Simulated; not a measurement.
**Ti3Al: a listed cell, distorted in several ways**

Aim: see how energy, forces, stress and gap of Ti3Al answer to moves of single atoms, random distortions, distortions that keep the symmetry, other functionals. Nothing is relaxed unless a step says so.

Computed with an electronic-structure code (DFT PBEsol, scalar-relativistic, plane waves, PAW, unless a step's input says otherwise).

## 1. Starting point

The structure is hexagonal, space group P-6m2 (No. 187). Conventional cell: a = 2.928 Å, b = 2.928 Å, c = 9.226 Å, α = 90.00°, β = 90.00°, γ = 120.00°. Around Ti (site symmetry -6m2) lie 12 Ti at 2.86 to 2.93 Å. Ti (site symmetry 3m) has 9 Ti at 2.86 to 2.93 Å and 3 Al at 2.86 Å as nearest neighbours. Al (site symmetry -6m2) has 6 Ti at 2.86 Å and 6 Al at 2.93 Å as nearest neighbours.

Coordinates:

```
CELL_PARAMETERS angstrom
2.92754 0.00000 0.00000
-1.46377 2.53533 0.00000
0.00000 0.00000 9.22636
ATOMIC_POSITIONS crystal
Ti 0.66667 0.33333 0.00000
Ti 0.33333 0.66667 0.75059
Ti 0.33333 0.66667 0.24941
Al 0.66667 0.33333 0.50000
```

The structure comes from the Materials Project (structure only).

## 2. A random distortion, cell strained

What differs from the listed cell: strain xx, yy, zz, yz, xz, xy = -0.3, -1.2, -0.8, -0.2, +1.0, -0.5 %; atoms moved by 0.10 Å root mean square, at most 0.11 Å.

input.yaml reads:

```yaml
crystal:
  lattice:
    - [2.9184961174, -0.0132032154, 0.0292754222]
    - [-1.4706823786, 2.511681105, -0.0192773576]
    - [0.09226362, -0.0168842425, 9.1516284678]
  atoms:
    - { symbol: Ti, position: [0.6315963955, 0.3012861684, -0.0005050745] }
    - { symbol: Ti, position: [0.3035480885, 0.679580197, 0.7537501736] }
    - { symbol: Ti, position: [0.3588520879, 0.6722872491, 0.2447411061] }
    - { symbol: Al, position: [0.7060034281, 0.3468463855, 0.502012711] }
basis:
  ecutwfc: 420
kpoints:
  mp_grid: { grid: [14, 14, 4] }
hamiltonian:
  xc: pbesol
scf:
  occupations: { method: gaussian, width: 0.1 }
output:
  forces: true
  stress: true
  eigenvalues: true
```

Launch:

```bash
$ dft run input.yaml --threads 1 --pin off --max-ram 1331MiB --backend cpu --events-out ev --progress --plain --runs-dir out
```

The log of the run (excerpt; [...] marks lines left out):

```text
Warning: RAYON_NUM_THREADS=1 ignored (pool sized by the plan → 1); use --threads N
[...]
Pseudopotentials: kind: paw
Pseudopotential: Ti, paw, valence charge 12, recommended cutoff 420 eV (normal), Ti.paw
Pseudopotential: Al, paw, valence charge 3, recommended cutoff 420 eV (normal), Al.paw
Functional definition: PBEsol
[...]
Crystal: 4 atoms, lattice volume = 66.900 Å³
Basis set: ecut = 420 eV, 1285 PW (Γ), exchange–correlation on 40×40×128 points (8 copies of the dense FFT grid, shifted against one another)
Bands: 24, of which v1, the nominal top of the filled ones, is band 20 counted from 1 (19 counted from 0)
Symmetry: 1 space group operations
Space group: P1 (ITA 1), of the structure as read, at distance tolerance 4.1e-5 Å
k-points: 396 of 784 (time reversal used)
[...]
SCF iter   1: F=—  HF=-7946.716518 eV  |F-HF|=—  |Δ(HF+E_count)|=         —  Δρ=8.85e-3  dr2=7.99e-2  ethr=1.77e-3  ⟨swp⟩=5.1  Hψ=40531  notcnv=0
[...]
SCF iter   8: F=-7946.702288 eV  HF=-7946.702288 eV  |F-HF|=4.09e-8  |Δ(HF+E_count)|=   6.26e-8  Δρ=1.09e-5  dr2=8.73e-8  ethr=2.56e-10  ⟨swp⟩=3.6  Hψ=32557  notcnv=0
[...]
SCF converged after 8 iterations
Free energy (F): -7946.702288 eV
[...]
E sigma→0 (E₀):  -7946.693002 eV
Entropy (-TS):   -0.018572 eV (-4.643 meV/atom)
Fermi energy:    12.032699 eV
[...]
--- Forces (eV/Å), atoms counted from 1 ---
  atom   1  Ti     0.02373467     0.15351838     0.00698050
  atom   2  Ti     0.30584178    -0.07185282    -0.12639000
  atom   3  Ti    -0.07425969    -0.04853818     0.33109089
  atom   4  Al    -0.25531498    -0.03312857    -0.21159876
[...]
--- Stress (GPa, compression-positive) ---
       -2.100015       0.964578      -0.668584
        0.964578       0.470233       0.285854
       -0.668584       0.285853      -0.497203
  P = ⅓ Tr σ = -0.7090 GPa (-7.090 kbar)
--- Band table (eV; the first three rows and the last of 396) ---
  k-point 0: bands = ["-44.3687", "-44.3215", "-44.2160", "-21.0507", "-20.7661", "-20.4170", "-20.4027", "-20.3886", "-20.3737", "-20.3604", "-20.3091", "-20.2760", "3.5409", "6.9418", "7.2068", "9.5072", "11.1831", "12.6266", "12.7021", "12.8452", "12.9489", "12.9968", "13.0437", "13.2050"]
[...]
```

Wall time 1.7 min (1 thread of an x86-64 CPU, shared host); peak memory 0.74 GiB.

## 3. One atom moved

Against the listed cell: atom 2 (Ti) moved by 0.38 Å.

input.yaml reads:

```yaml
crystal:
  lattice:
    - [2.9275422229, 0.0, 0.0]
    - [-1.4637711114, 2.5353259357, 0.0]
    - [0.0, 0.0, 9.226362]
  atoms:
    - { symbol: Ti, position: [0.66666667, 0.33333333, 0.0] }
    - { symbol: Ti, position: [0.2801086489, 0.5848113168, 0.7169664445] }
    - { symbol: Ti, position: [0.33333333, 0.66666667, 0.249406] }
    - { symbol: Al, position: [0.66666667, 0.33333333, 0.5] }
basis:
  ecutwfc: 420
kpoints:
  mp_grid: { grid: [15, 15, 4] }
hamiltonian:
  xc: pbesol
scf:
  occupations: { method: gaussian, width: 0.1 }
output:
  forces: true
  stress: true
  eigenvalues: true
```

Launch:

```bash
$ dft run input.yaml --threads 1 --pin off --max-ram 1331MiB --backend cpu --events-out ev --progress --plain --runs-dir out
```

The log of the run (excerpt; [...] marks lines left out):

```text
Warning: RAYON_NUM_THREADS=1 ignored (pool sized by the plan → 1); use --threads N
[...]
[... 4 set-up lines as earlier in the session ...]
[...]
Crystal: 4 atoms, lattice volume = 68.481 Å³
Basis set: ecut = 420 eV, 1339 PW (Γ), exchange–correlation on 40×40×128 points (8 copies of the dense FFT grid, shifted against one another)
Bands: 24, of which v1, the nominal top of the filled ones, is band 20 counted from 1 (19 counted from 0)
[... 2 set-up lines as earlier in the session ...]
k-points: 451 of 900 (time reversal used)
[...]
SCF iter   1: F=—  HF=-7946.365708 eV  |F-HF|=—  |Δ(HF+E_count)|=         —  Δρ=1.07e-2  dr2=2.85e-1  ethr=1.77e-3  ⟨swp⟩=5.2  Hψ=45851  notcnv=0
[...]
SCF iter   7: F=-7946.346084 eV  HF=-7946.346084 eV  |F-HF|=1.65e-8  |Δ(HF+E_count)|=   1.66e-8  Δρ=3.36e-6  dr2=1.88e-8  ethr=2.56e-10  ⟨swp⟩=4.3  Hψ=34120  notcnv=0
[...]
SCF converged after 7 iterations
Free energy (F): -7946.346084 eV
[...]
E sigma→0 (E₀):  -7946.333031 eV
Entropy (-TS):   -0.026107 eV (-6.527 meV/atom)
Fermi energy:    11.626155 eV
[...]
--- Forces (eV/Å), atoms counted from 1 ---
  atom   1  Ti    -0.01410349    -0.05868425    -0.22215149
  atom   2  Ti     0.14328010     0.45555407     2.26422986
  atom   3  Ti    -0.01293458    -0.07094740    -0.36122528
  atom   4  Al    -0.11624206    -0.32592497    -1.68085020
[...]
--- Stress (GPa, compression-positive) ---
       -1.717338       0.219981       0.521680
        0.219981      -5.168048       1.568483
        0.521680       1.568483       2.067104
  P = ⅓ Tr σ = -1.6061 GPa (-16.061 kbar)
--- Band table (eV; the first three rows and the last of 451) ---
[... band rows left out ...]
[...]
```

Run time: 1.7 min. Hardware: 1 thread of an x86-64 CPU, shared host; peak memory 0.81 GiB.

## 4. Functional and cell changed: r2SCAN

The change: strain xx, yy, zz, yz, xz, xy = -2.7, -2.7, +3.3, +0.0, +0.0, +0.0 %; atoms moved by 0.06 Å root mean square, at most 0.08 Å.

input.yaml reads:

```yaml
crystal:
  lattice:
    - [2.8474739431, 0.0, 0.0]
    - [-1.4237369715, 2.4659847714, 0.0]
    - [0.0, 0.0, 9.5276027193]
  atoms:
    - { symbol: Ti, position: [0.66666667, 0.33333333, 0.0] }
    - { symbol: Ti, position: [0.33333333, 0.66666667, 0.7597907792] }
    - { symbol: Ti, position: [0.33333333, 0.66666667, 0.2402092208] }
    - { symbol: Al, position: [0.66666667, 0.33333333, 0.5] }
basis:
  ecutwfc: 500
kpoints:
  mp_grid: { grid: [18, 18, 6] }
hamiltonian:
  xc: r2scan
scf:
  occupations: { method: gaussian, width: 0.1 }
output:
  forces: true
  stress: true
  eigenvalues: true
  populations: true
```

Launch:

```bash
$ dft run input.yaml --threads 1 --pin off --max-ram 1331MiB --backend cpu --events-out ev --progress --plain --runs-dir out
```

The log of the run:

```text
Warning: RAYON_NUM_THREADS=1 ignored (pool sized by the plan → 1); use --threads N
Engine: dft, x86_64-unknown-linux-gnu
[... 1 set-up line as earlier in the session ...]
Pseudopotential: Ti, paw, valence charge 12, recommended cutoff 500 eV (meta_gga), Ti.paw
Pseudopotential: Al, paw, valence charge 3, recommended cutoff 500 eV (meta_gga), Al.paw
Functional definition: r2SCAN
  parameter k0 = 0.174
  parameter k1 = 0.065
  parameter a1 = 4.9479
  exchange = r2scan_x(k0 = k0, k1 = k1, a1 = a1)
  correlation = r2scan_c
Crystal: 4 atoms, lattice volume = 66.901 Å³
Basis set: ecut = 500 eV, 1703 PW (Γ), exchange–correlation on 96×96×288 points (64 copies of the dense FFT grid, shifted against one another)
Bands: 24, of which v1, the nominal top of the filled ones, is band 20 counted from 1 (19 counted from 0)
Symmetry: 12 space group operations
Space group: P-6m2 (ITA 187), of the structure as read, at distance tolerance 4.1e-5 Å
k-points: 148 of 1944 (time reversal used)
Non-local potential: Ti, projectors of the file, l = 0: 3, l = 1: 2, l = 2: 3, l = 3: 1
Non-local potential: Al, projectors of the file, l = 0: 2, l = 1: 2, l = 2: 1
PAW form: soft (Blöchl's): semilocal exchange-correlation on the pseudo side does not see the compensation charge
PAW frozen core: Ti, regenerated for the run's functional (the file was generated under x = pbe(κ = 0.804, μ = 0.2195149727645171), c = pbe(β = 0.06672455060314922))
PAW frozen core: Al, regenerated for the run's functional (the file was generated under x = pbe(κ = 0.804, μ = 0.2195149727645171), c = pbe(β = 0.06672455060314922))
PAW one-centre angular grid: Ti, 590 points (default); XC on 160 Gauss nodes
PAW one-centre angular grid: Al, 302 points (default); XC on 160 Gauss nodes
Initial density: superposition of atomic densities (neutral atoms: chi_scale 0, normalization atom), corrected by the library's trained network
Initial wavefunctions: pseudopotential atomic-orbital guess
Functional: x = r2scan, c = r2scan; τ floored in thin density (d = 2e-4 eV/Å³)
SCF iter   1: F=—  HF=-8053.835062 eV  |F-HF|=—  |Δ(HF+E_count)|=         —  Δρ=1.56e-2  dr2=1.93e-1  dr2_τ=3.24e-2  ethr=1.77e-3  ⟨swp⟩=4.9  Hψ=15249  notcnv=0
preconditioner: auto → none  [metal: Δε(μ)=0.003 eV  Ē_g=3.337 eV  σ=0.100 eV  W_gap=0.02  n_scr=6 (ndim 8)  ℏωp=17.6 eV  f_vac=0.000  D(μ)=3.30/eV (n_scr^D=38)  sad-step TF]
SCF iter   2: F=—  HF=-8053.913350 eV  |F-HF|=—  |Δ(HF+E_count)|=   7.83e-2  Δρ=5.28e-3  dr2=1.63e-2  dr2_τ=1.61e-3  ethr=4.96e-4  ⟨swp⟩=3.0  Hψ=8155  notcnv=0  defer=27
SCF iter   3: F=—  HF=-8053.916814 eV  |F-HF|=—  |Δ(HF+E_count)|=   3.46e-3  Δρ=4.25e-3  dr2=3.48e-2  dr2_τ=7.05e-4  ethr=4.18e-5  ⟨swp⟩=2.2  Hψ=5327  notcnv=0  defer=27
SCF iter   4: F=—  HF=-8053.953840 eV  |F-HF|=—  |Δ(HF+E_count)|=   3.70e-2  Δρ=1.57e-2  dr2=8.43e-1  dr2_τ=9.04e-3  ethr=4.18e-5  ⟨swp⟩=2.7  Hψ=6671  notcnv=0  defer=31  recentre
SCF iter   5: F=—  HF=-8053.916816 eV  |F-HF|=—  |Δ(HF+E_count)|=   3.70e-2  Δρ=1.69e-3  dr2=1.52e-2  dr2_τ=1.29e-4  ethr=4.18e-5  ⟨swp⟩=2.1  Hψ=5589  notcnv=0  defer=30
SCF iter   6: F=—  HF=-8053.915922 eV  |F-HF|=—  |Δ(HF+E_count)|=   8.94e-4  Δρ=5.09e-4  dr2=1.27e-4  dr2_τ=7.87e-6  ethr=3.91e-5  ⟨swp⟩=1.1  Hψ=4557  notcnv=0  defer=22
SCF iter   7: F=—  HF=-8053.915990 eV  |F-HF|=—  |Δ(HF+E_count)|=   6.78e-5  Δρ=4.29e-4  dr2=4.11e-4  dr2_τ=5.33e-6  ethr=3.25e-7  ⟨swp⟩=2.1  Hψ=6207  notcnv=0  defer=22
SCF iter   8: F=—  HF=-8053.915971 eV  |F-HF|=—  |Δ(HF+E_count)|=   1.88e-5  Δρ=9.46e-5  dr2=1.56e-5  dr2_τ=1.46e-7  ethr=3.25e-7  ⟨swp⟩=2.0  Hψ=4334  notcnv=0  defer=22
SCF iter   9: F=—  HF=-8053.915978 eV  |F-HF|=—  |Δ(HF+E_count)|=   7.10e-6  Δρ=2.26e-5  dr2=4.46e-7  dr2_τ=1.13e-8  ethr=4.00e-8  ⟨swp⟩=1.1  Hψ=3544  notcnv=0  defer=22
SCF iter  10: F=-8053.915978 eV  HF=-8053.915978 eV  |F-HF|=7.29e-10  |Δ(HF+E_count)|=   1.09e-8  Δρ=3.68e-6  dr2=5.66e-9  dr2_τ=3.99e-10  ethr=2.56e-10  ⟨swp⟩=5.5  Hψ=13710  notcnv=0
SCF 1 converged in 10 iterations: F = -8053.915978 eV  dr2 = 5.66e-9
SCF converged after 10 iterations
Free energy (F): -8053.915978 eV
Harris-Foulkes:  -8053.915978 eV  (|F-HF|=7.29e-10)
Internal energy: -8053.898167 eV  (E = F + TS)
E sigma→0 (E₀):  -8053.907072 eV
Entropy (-TS):   -0.017811 eV (-4.453 meV/atom)
Fermi energy:    12.221083 eV
--- Per-component energies (eV) ---
  E_band       = -525.572641
  E_kinetic    = 842.995506
  E_local      = -3836.571414  (includes V_loc(G=0)·N_el)
  E_nonlocal   = 31.625135
  E_hartree    = 1691.331225
  E_xc         = -316.170067
  E_vxc        = -430.571134  (∫ρ·V_xc dr)
  E_paw        = -3643.689916  (= ΣΔE_a)
  E_vpaw       = -544.337247  (= ΣTr[D̂ρ^β])
  E_aug_tail   = 0.000271  (compensation charges beyond the density's cutoff)
  E_vtau       = 28.627426  (kinetic-family band-sum trace: ∫τ·v_τ [+ j·A + Jᵃ·Aᵃ] dr)
  E_ewald      = -2822.598427
  E_core_change = -0.820479  (= ΣΔE_core)
  E_smearing   = -0.017811  (= −TS)
  E_closure    = -0.000000  (closes the sum)
  Σ components = -8053.915978   (vs F -8053.915978, Δ=0.00e0)
--- Forces (eV/Å), atoms counted from 1 ---
  atom   1  Ti    -0.00000000    -0.00000000    -0.00000000
  atom   2  Ti    -0.00000000     0.00000000    -0.81456350
  atom   3  Ti    -0.00000000     0.00000000     0.81456350
  atom   4  Al     0.00000000     0.00000000    -0.00000000
  max |Σ_I F_I| component: 1.06e-16 eV/Å
--- Stress (GPa, compression-positive) ---
        6.348381      -0.000000      -0.000000
       -0.000000       6.348381       0.000000
       -0.000000       0.000000      -5.052344
  P = ⅓ Tr σ = 2.5481 GPa (25.481 kbar)
--- Band table (eV; the first three rows and the last of 148) ---
  k-point 0: bands = ["-46.8501", "-46.8183", "-46.6867", "-22.3540", "-22.0863", "-21.7036", "-21.6510", "-21.6510", "-21.6332", "-21.6332", "-21.5348", "-21.5348", "3.0033", "6.5540", "6.8413", "9.3526", "10.6494", "12.5179", "12.9140", "13.2203", "13.2203", "13.2870", "13.2870", "13.6048"]
  k-point 1: bands = ["-46.8501", "-46.8183", "-46.6866", "-22.3541", "-22.0860", "-21.7037", "-21.6510", "-21.6510", "-21.6332", "-21.6332", "-21.5348", "-21.5348", "3.0111", "6.2518", "7.2464", "9.2408", "10.6121", "12.5111", "12.9209", "13.2206", "13.2206", "13.2862", "13.2862", "13.6057"]
  k-point 2: bands = ["-46.8501", "-46.8183", "-46.6866", "-22.3545", "-22.0854", "-21.7040", "-21.6509", "-21.6509", "-21.6332", "-21.6332", "-21.5347", "-21.5347", "3.0272", "5.9825", "7.8182", "8.9122", "10.5486", "12.4989", "12.9332", "13.2212", "13.2212", "13.2847", "13.2847", "13.6075"]
  k-point 147: bands = ["-46.6964", "-46.6963", "-46.5967", "-22.1897", "-22.1755", "-22.1434", "-22.0825", "-22.0750", "-21.9687", "-21.9247", "-21.7951", "-21.7530", "10.2201", "10.4962", "10.5413", "10.6952", "10.8792", "10.9226", "11.2264", "11.6498", "12.1353", "12.1433", "12.2464", "13.9638"]
--- Löwdin populations: 4 sites ---
  site symbol       q [e]
     0     Ti     11.8252
     1     Ti     11.6721
     2     Ti     11.6721
     3     Al      3.3992
  spilling = 0.011059 (of n_electrons = 39.000000)
```

Wall time 1.7 min (1 thread of an x86-64 CPU, shared host).

The SCF converged, but the job hit its time limit in the analysis after it, so its record is incomplete and it isn't used below.

## 5. A change within the space group

What differs from the listed cell: strain xx, yy, zz, yz, xz, xy = -2.5, -2.5, +3.5, +0.0, +0.0, +0.0 %; atoms moved by 0.06 Å root mean square, at most 0.08 Å.

input.yaml reads:

```yaml
crystal:
  lattice:
    - [2.8543536673, 0.0, 0.0]
    - [-1.4271768336, 2.4719427873, 0.0]
    - [0.0, 0.0, 9.54928467]
  atoms:
    - { symbol: Ti, position: [0.66666667, 0.33333333, 0.0] }
    - { symbol: Ti, position: [0.33333333, 0.66666667, 0.7413972208] }
    - { symbol: Ti, position: [0.33333333, 0.66666667, 0.2586027792] }
    - { symbol: Al, position: [0.66666667, 0.33333333, 0.5] }
basis:
  ecutwfc: 420
kpoints:
  mp_grid: { grid: [18, 18, 6] }
hamiltonian:
  xc: pbesol
scf:
  occupations: { method: gaussian, width: 0.1 }
output:
  forces: true
  stress: true
  eigenvalues: true
```

Launch:

```bash
$ dft run input.yaml --threads 1 --pin off --max-ram 1331MiB --backend cpu --events-out ev --progress --plain --runs-dir out
```

The log of the run:

```text
Warning: RAYON_NUM_THREADS=1 ignored (pool sized by the plan → 1); use --threads N
[... 5 set-up lines as earlier in the session ...]
  exchange = pbesol_x
  correlation = pbesol_c
Crystal: 4 atoms, lattice volume = 67.378 Å³
Basis set: ecut = 420 eV, 1303 PW (Γ), exchange–correlation on 40×40×128 points (8 copies of the dense FFT grid, shifted against one another)
Bands: 24, of which v1, the nominal top of the filled ones, is band 20 counted from 1 (19 counted from 0)
[... 2 set-up lines as earlier in the session ...]
k-points: 148 of 1944 (time reversal used)
[... 3 set-up lines as earlier in the session ...]
PAW frozen core: Ti, regenerated for the run's functional, and the local potential with it (the file was generated under x = pbe(κ = 0.804, μ = 0.2195149727645171), c = pbe(β = 0.06672455060314922))
PAW frozen core: Al, regenerated for the run's functional, and the local potential with it (the file was generated under x = pbe(κ = 0.804, μ = 0.2195149727645171), c = pbe(β = 0.06672455060314922))
PAW one-centre angular grid: Ti, 590 points (default); XC on 64 Gauss nodes
PAW one-centre angular grid: Al, 110 points (default); XC on 64 Gauss nodes
[... 2 set-up lines as earlier in the session ...]
Functional: x = pbesol(κ = 0.804, μ = 0.12345679012345678), c = pbesol(β = 0.046)
SCF iter   1: F=—  HF=-7946.666871 eV  |F-HF|=—  |Δ(HF+E_count)|=         —  Δρ=8.64e-3  dr2=6.72e-2  ethr=1.77e-3  ⟨swp⟩=5.2  Hψ=14854  notcnv=0
preconditioner: auto → none  [metal: Δε(μ)=0.003 eV  Ē_g=2.990 eV  σ=0.100 eV  W_gap=0.02  n_scr=6 (ndim 8)  ℏωp=17.5 eV  f_vac=0.000  D(μ)=4.10/eV (n_scr^D=52)  sad-step TF]
SCF iter   2: F=—  HF=-7946.657410 eV  |F-HF|=—  |Δ(HF+E_count)|=   9.46e-3  Δρ=4.76e-3  dr2=3.69e-2  ethr=1.72e-4  ⟨swp⟩=2.0  Hψ=5308  notcnv=0  defer=15
SCF iter   3: F=—  HF=-7946.655983 eV  |F-HF|=—  |Δ(HF+E_count)|=   1.43e-3  Δρ=1.60e-3  dr2=2.88e-2  ethr=9.47e-5  ⟨swp⟩=2.0  Hψ=4370  notcnv=0  defer=15
SCF iter   4: F=—  HF=-7946.654472 eV  |F-HF|=—  |Δ(HF+E_count)|=   1.51e-3  Δρ=8.55e-4  dr2=7.30e-3  ethr=7.39e-5  ⟨swp⟩=2.0  Hψ=4332  notcnv=0  defer=15
SCF iter   5: F=—  HF=-7946.654098 eV  |F-HF|=—  |Δ(HF+E_count)|=   3.74e-4  Δρ=3.70e-4  dr2=1.09e-3  ethr=1.87e-5  ⟨swp⟩=1.0  Hψ=4249  notcnv=0  defer=14
SCF iter   6: F=—  HF=-7946.654050 eV  |F-HF|=—  |Δ(HF+E_count)|=   4.86e-5  Δρ=8.14e-5  dr2=4.29e-5  ethr=2.79e-6  ⟨swp⟩=1.0  Hψ=3546  notcnv=0  defer=14
SCF iter   7: F=—  HF=-7946.654016 eV  |F-HF|=—  |Δ(HF+E_count)|=   3.35e-5  Δρ=1.46e-5  dr2=5.55e-7  ethr=1.10e-7  ⟨swp⟩=1.5  Hψ=3830  notcnv=0  defer=14
SCF iter   8: F=-7946.654016 eV  HF=-7946.654016 eV  |F-HF|=1.30e-8  |Δ(HF+E_count)|=   4.11e-8  Δρ=1.88e-6  dr2=1.42e-8  ethr=2.56e-10  ⟨swp⟩=5.1  Hψ=12421  notcnv=0
SCF 1 converged in 8 iterations: F = -7946.654016 eV  dr2 = 1.42e-8
SCF converged after 8 iterations
Free energy (F): -7946.654016 eV
Harris-Foulkes:  -7946.654016 eV  (|F-HF|=1.30e-8)
Internal energy: -7946.632665 eV  (E = F + TS)
E sigma→0 (E₀):  -7946.643341 eV
Entropy (-TS):   -0.021351 eV (-5.338 meV/atom)
Fermi energy:    11.916789 eV
--- Per-component energies (eV) ---
  E_band       = -491.346728
  E_kinetic    = 840.084596
  E_local      = -3369.695636  (includes V_loc(G=0)·N_el)
  E_nonlocal   = 38.591813
  E_hartree    = 1454.277910
  E_xc         = -329.715033
  E_vxc        = -393.923250  (∫ρ·V_xc dr)
  E_paw        = -3522.204764  (= ΣΔE_a)
  E_vpaw       = -514.963442  (= ΣTr[D̂ρ^β])
  E_aug_tail   = 0.000331  (compensation charges beyond the density's cutoff)
  E_ewald      = -3058.409174
  E_core_change = 0.437292  (= ΣΔE_core)
  E_smearing   = -0.021351  (= −TS)
  E_closure    = -0.000000  (closes the sum)
  Σ components = -7946.654016   (vs F -7946.654016, Δ=0.00e0)
--- Forces (eV/Å), atoms counted from 1 ---
  atom   1  Ti    -0.00000000     0.00000000     0.00000000
  atom   2  Ti     0.00000000    -0.00000000     0.43429325
  atom   3  Ti     0.00000000    -0.00000000    -0.43429325
  atom   4  Al     0.00000000     0.00000000     0.00000000
  max |Σ_I F_I| component: 7.40e-17 eV/Å
--- Stress (GPa, compression-positive) ---
       -0.141968       0.000000       0.000000
        0.000000      -0.141968      -0.000000
        0.000000      -0.000000      -5.972235
  P = ⅓ Tr σ = -2.0854 GPa (-20.854 kbar)
--- Band table (eV; the first three rows and the last of 148) ---
  k-point 0: bands = ["-44.5136", "-44.4104", "-44.3988", "-21.0764", "-20.8283", "-20.6539", "-20.5048", "-20.5048", "-20.4133", "-20.4133", "-20.4080", "-20.4080", "3.2503", "6.7980", "6.9614", "9.3797", "10.9407", "11.8770", "12.1344", "12.9219", "12.9219", "13.0358", "13.0358", "13.2001"]
  k-point 1: bands = ["-44.5136", "-44.4104", "-44.3988", "-21.0767", "-20.8276", "-20.6543", "-20.5048", "-20.5048", "-20.4133", "-20.4133", "-20.4080", "-20.4080", "3.2569", "6.4786", "7.3766", "9.2686", "10.9114", "11.8736", "12.1479", "12.9224", "12.9224", "13.0342", "13.0342", "13.2017"]
  k-point 2: bands = ["-44.5136", "-44.4104", "-44.3987", "-21.0772", "-20.8262", "-20.6552", "-20.5048", "-20.5048", "-20.4134", "-20.4134", "-20.4080", "-20.4080", "3.2703", "6.2242", "7.9106", "8.9544", "10.8610", "11.8669", "12.1718", "12.9234", "12.9234", "13.0309", "13.0309", "13.2050"]
  k-point 147: bands = ["-44.3870", "-44.2947", "-44.2947", "-20.9700", "-20.9491", "-20.9317", "-20.8400", "-20.8373", "-20.8091", "-20.7152", "-20.7083", "-20.6660", "9.9283", "9.9883", "10.2107", "10.7819", "10.9448", "10.9926", "11.2465", "11.2714", "11.8072", "11.9266", "12.0252", "13.4210"]
```

Run time: 36 s. Hardware: 1 thread of an x86-64 CPU, shared host.

The SCF converged, but the job hit its time limit in the analysis after it, so its record is incomplete and it isn't used below.

## 6. All points side by side

| step | case | energy (meV/atom) | pressure (GPa) | largest force (eV/Å) | gap on the mesh (eV) |
| --- | --- | --- | --- | --- | --- |
| 2 | a random distortion, cell strained | +0.0 | -0.7 | 0.34 | 0.00 |
| 3 | one atom moved | +90.0* | -1.6 | 2.31 | 0.00 |
| 4 | functional and cell changed: r2SCAN | timeout |  |  |  |
| 5 | a change within the space group | timeout |  |  |  |

Energies are counted from step 2, with the smearing taken to zero; a star marks another k mesh, which can shift energies by itself, so starred rows don't rank against the others. A gap of 0.00 means none on the mesh at this level.

Among the distorted cells of the listed formula and level the largest force, 2.31 eV/Å, acts on Ti2 in step 3. The distorted cells of the listed formula and level show no gap on the mesh.
